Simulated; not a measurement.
MnPt (P4/mmm); Mn2 tilted by 20° from z and held.

```
CELL_PARAMETERS angstrom
2.83000 0.00000 0.00000
0.00000 2.83000 0.00000
0.00000 0.00000 7.32000
ATOMIC_POSITIONS crystal
Mn 0.00000 0.00000 0.00000
Mn 0.00000 0.00000 0.50000
Pt 0.50000 0.50000 0.25000
Pt 0.50000 0.50000 0.75000
```

Geometry: a structure as deposited in COD, repeated to hold the magnetic orders; nothing is relaxed.

Settings: PBE, 11×11×4 k mesh, Fermi–Dirac smearing of 0.05 eV. PAW means the program on its default frozen-core files. Site moments are integrated in spheres about the atoms. Start moments (μB): Mn1 3.7, Mn2 3.7, Pt3 0.4, Pt4 0.4.

The self-consistent cycle went as follows.

```json
{"iteration": "1", "Harris–Foulkes energy less the last (meV)": "-2963.627", "density residual (eV)": "4.0e+01", "∫|m| (μB)": "6.1052"}
{"iteration": "2", "Harris–Foulkes energy less the last (meV)": "-118.237", "density residual (eV)": "2.8e+00", "∫|m| (μB)": "7.6215"}
{"iteration": "3", "Harris–Foulkes energy less the last (meV)": "193.503", "density residual (eV)": "5.7e-01", "∫|m| (μB)": "7.7816"}
{"iteration": "4", "Harris–Foulkes energy less the last (meV)": "85.471", "density residual (eV)": "3.3e-02", "∫|m| (μB)": "8.1830"}
{"iteration": "5", "Harris–Foulkes energy less the last (meV)": "-21.543", "density residual (eV)": "1.6e-01", "∫|m| (μB)": "8.3706"}
{"iteration": "6", "Harris–Foulkes energy less the last (meV)": "0.996", "density residual (eV)": "3.0e-02", "∫|m| (μB)": "8.4145"}
{"iteration": "7", "Harris–Foulkes energy less the last (meV)": "-1.076", "density residual (eV)": "1.1e-02", "∫|m| (μB)": "8.4520"}
{"iteration": "8", "Harris–Foulkes energy less the last (meV)": "-1.764", "density residual (eV)": "5.1e-03", "∫|m| (μB)": "8.4695"}
{"iteration": "9", "Harris–Foulkes energy less the last (meV)": "-1.614", "density residual (eV)": "4.8e-04", "∫|m| (μB)": "8.4881"}
{"iteration": "10", "Harris–Foulkes energy less the last (meV)": "-1.794", "density residual (eV)": "1.9e-05", "∫|m| (μB)": "8.4943"}
{"iteration": "11", "Harris–Foulkes energy less the last (meV)": "-1.679", "density residual (eV)": "3.0e-06", "∫|m| (μB)": "8.4934"}
{"iteration": "12", "Harris–Foulkes energy less the last (meV)": "-1.702", "density residual (eV)": "7.6e-07", "∫|m| (μB)": "8.4930"}
{"iteration": "13", "Harris–Foulkes energy less the last (meV)": "-1.712", "density residual (eV)": "2.4e-07", "∫|m| (μB)": "8.4928"}
{"iteration": "14", "Harris–Foulkes energy less the last (meV)": "-1.712", "density residual (eV)": "6.0e-08", "∫|m| (μB)": "8.4928"}
{"iteration": "15", "Harris–Foulkes energy less the last (meV)": "-3.055", "density residual (eV)": "2.9e-05", "∫|m| (μB)": "8.4932"}
{"iteration": "16", "Harris–Foulkes energy less the last (meV)": "0.577", "density residual (eV)": "1.1e-04", "∫|m| (μB)": "8.4928"}
{"iteration": "17", "Harris–Foulkes energy less the last (meV)": "0.194", "density residual (eV)": "1.3e-05", "∫|m| (μB)": "8.4929"}
{"iteration": "18", "Harris–Foulkes energy less the last (meV)": "0.021", "density residual (eV)": "1.3e-07", "∫|m| (μB)": "8.4928"}
{"iteration": "19", "Harris–Foulkes energy less the last (meV)": "-0.004", "density residual (eV)": "6.2e-07", "∫|m| (μB)": "8.4929"}
{"iteration": "20", "Harris–Foulkes energy less the last (meV)": "0.000", "density residual (eV)": "2.5e-08", "∫|m| (μB)": "8.4929"}
```

Site moments (μB): Mn1 (0.00, 0.00, 3.71); Mn2 (1.27, 0.00, 3.49); Pt3 (0.01, 0.00, 0.35); Pt4 (0.01, 0.00, 0.35). Cell moment 8.16 μB.

The runs typed with the search for lower states off end where their start leads. Spin–orbit coupling is left out although heavy atoms are present. These are results for the start and cell typed. The real compound can order otherwise, in a larger cell, or not at all, since semilocal functionals at zero temperature often overstate magnetism.

Run time: the run behind this (4 atoms in its input) took 61 s of wall time on 2 threads of Arm Neoverse V2, with a peak memory of 0.72 GiB. Command: `dft run input.yaml --threads 2 --pin off --max-ram 6144MiB --backend cpu --events-out ev --progress --plain --runs-dir out`. The host was shared with other jobs. The program was a development build.
